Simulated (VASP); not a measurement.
Runs of VASP 6.6.1 on LiHF2. It takes space group R-3m (No. 166, trigonal). Conventional cell: a = 2.934 Å, b = 2.934 Å, c = 13.100 Å, α = 90.00°, β = 90.00°, γ = 120.00°. Li (site symmetry -3m) is surrounded by 6 F at 1.99 Å. H (site symmetry -3m) is surrounded by 2 F at 1.14 Å. F (site symmetry 3m) has 1 H at 1.14 Å as nearest neighbours. The cell comes from a database or a generator and needn't be the stable form of this composition.

| level | k mesh | mesh quality | gap on the mesh (eV) | largest force (eV/Å) |
| --- | --- | --- | --- | --- |
| r2SCAN | 3 × 3 × 3 | coarse | (a) | 0.02 |
| PBE | 6 × 6 × 6 | not flagged | 8.43 | 0.12 |
| revPBE | 6 × 6 × 6 | not flagged | 8.72 | 0.02 |
| PBE | 4 × 6 × 3 | coarse | 8.45 | 0.12 |

Alike in all rows: task single point; potentials or basis VASP PAW PBE potentials, release 64 (Li_sv, H, F); no spin polarisation; cell as given; cutoff (eV) 520; smearing gaussian 0.1 eV.

Q: Estimate the missing entries.

A: (a) 9.30.

Caveats: some runs use coarse meshes; the PAW data sets were made with another functional, which shifts forces and pressure a little (some runs); an odd mesh through Γ misses points on the zone boundary, where band edges often lie (some runs).

Wall times with 4 atoms in the input: revPBE single point, 27 s; r2SCAN single point, 28 s; PBE single point (2 runs), 29 to 42 s each. They ran on one MPI rank of Intel Xeon Platinum 8375C (Ice Lake). Launch command: `mpirun -np 1 vasp_std > vasp.out`. This isn't a like-for-like benchmark. The hosts were shared, so the times are rough.
